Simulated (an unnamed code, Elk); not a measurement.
Band table of Ir

```yaml
crystal:
  lattice:
    - [0.00000, 1.90682, 1.90682]
    - [1.90682, 0.00000, 1.90682]
    - [1.90682, 1.90682, 0.00000]
  atoms:
    - { symbol: Ir, position: [0.00000, 0.00000, 0.00000] }
```

The cell comes from COD entry 9008470, which wasn't checked; take it as a given geometry. The listed cell was then made from it by scaling, straining or moving an atom.

No spin–orbit coupling, which matters for the heavy atoms here.

Level of theory: DFT, PBE, all-electron APW+lo, Dirac cores, scalar-relativistic bands in Elk 11.2.3 with local patches.

Sampling and basis: a Γ-centred 15×15×15 k mesh, Fermi–Dirac smearing of 0.0816 eV, R·Kmax = 8 on the mean sphere radius, lmax = 10, no spin polarisation; the unnamed code's LAPW agrees with Elk's plain run of this crystal in finding no gap (where the two part, Elk's levels and gaps are left out).

Path points, in fractions of the reciprocal vectors: Γ (0.000, 0.000, 0.000), X (0.500, 0.000, 0.500), U (0.625, 0.250, 0.625), K (0.375, 0.375, 0.750), L (0.500, 0.500, 0.500), W (0.500, 0.250, 0.750). Levels in eV from the Fermi level; bands 11 to 18, counted from the lowest band of the run. The gap is zero.

```
# k(1/Å) point b11 b12 b13 b14 b15 b16 b17 b18
0.000 Γ -11.39 -4.05 -4.05 -4.05 -1.25 -1.25 13.48 19.13
0.235 - -11.08 -4.29 -3.87 -3.87 -1.54 -1.16 14.04 18.49
0.471 - -10.20 -4.91 -3.35 -3.35 -2.25 -0.90 15.58 17.74
0.706 - -8.96 -5.70 -3.02 -2.51 -2.51 -0.50 17.60 17.82
0.941 - -7.94 -6.46 -3.05 -1.40 -1.40 -0.03 16.92 16.92
1.177 - -7.81 -7.08 -1.66 -0.12 -0.12 0.43 14.39 14.39
1.412 - -8.07 -7.48 0.45 0.76 1.01 1.01 12.34 12.34
1.648 X -8.21 -7.61 0.88 1.52 1.52 1.63 10.81 11.52
1.842 - -8.05 -7.46 -0.19 0.59 1.41 3.52 9.66 12.02
2.036 - -7.68 -6.97 -1.72 -0.12 1.10 5.63 7.95 12.09
2.230 U -7.21 -6.21 -3.01 -0.95 0.62 6.32 7.84 11.70
2.432 - -6.89 -5.93 -3.67 -1.39 0.68 6.27 8.18 11.75
2.634 - -6.35 -5.70 -4.54 -1.80 0.84 6.75 7.87 12.20
2.835 - -6.35 -5.70 -4.54 -1.80 0.84 6.75 7.87 12.20
3.037 - -6.89 -5.93 -3.67 -1.39 0.68 6.27 8.18 11.75
3.239 K -7.21 -6.21 -3.01 -0.95 0.62 6.32 7.84 11.70
3.457 - -6.64 -5.45 -4.13 -1.79 -0.10 4.91 10.41 11.06
3.676 - -6.29 -5.07 -4.87 -2.35 -0.91 3.81 11.00 12.99
3.894 - -6.83 -5.24 -4.56 -2.61 -1.73 2.44 12.20 15.42
4.113 - -7.98 -5.26 -3.94 -2.56 -2.49 0.85 13.87 17.19
4.331 - -9.25 -5.01 -3.56 -3.14 -2.25 -0.46 15.17 16.75
4.550 - -10.37 -4.60 -3.64 -3.61 -1.81 -1.11 15.21 16.56
4.768 - -11.12 -4.21 -3.94 -3.91 -1.41 -1.25 13.96 18.18
4.986 Γ -11.39 -4.05 -4.05 -4.05 -1.25 -1.25 13.48 19.13
5.224 - -11.08 -4.22 -3.92 -3.92 -1.34 -1.34 14.04 17.89
5.462 - -10.22 -4.55 -3.64 -3.64 -1.43 -1.43 15.19 15.93
5.700 - -9.14 -4.57 -3.60 -3.60 -1.09 -1.09 13.48 16.36
5.938 - -8.48 -3.83 -3.83 -3.65 -0.27 -0.27 11.26 15.03
6.176 - -8.36 -4.07 -4.07 -1.91 0.57 0.57 8.80 13.62
6.413 L -8.37 -4.16 -4.16 -0.87 0.91 0.91 7.47 13.16
6.607 - -8.17 -4.35 -3.99 -1.67 0.87 1.89 7.35 13.58
6.802 - -7.62 -4.85 -3.49 -2.80 0.74 3.50 7.07 14.63
6.996 - -6.85 -5.46 -3.76 -2.71 0.57 5.23 6.79 15.49
7.190 - -6.03 -6.01 -4.47 -2.00 0.63 6.74 6.94 13.60
7.384 - -6.38 -5.35 -4.91 -1.85 1.18 7.25 8.43 11.03
7.578 W -6.51 -5.06 -5.06 -1.92 1.54 8.31 9.15 9.15
7.784 - -6.86 -6.15 -3.71 -1.41 1.53 7.50 8.45 10.37
7.990 - -7.51 -6.96 -2.12 -0.36 1.53 5.60 8.93 11.10
8.196 - -8.02 -7.45 -0.35 0.54 1.52 3.58 9.84 11.44
8.402 X -8.21 -7.61 0.88 1.52 1.52 1.63 10.81 11.52
```

Wall times: unnamed code, 21 s, on one thread of Arm Neoverse N1 or Arm Neoverse V1 (where recorded). The times give a sense of scale. Some hosts were shared, and the unnamed code was a development build.
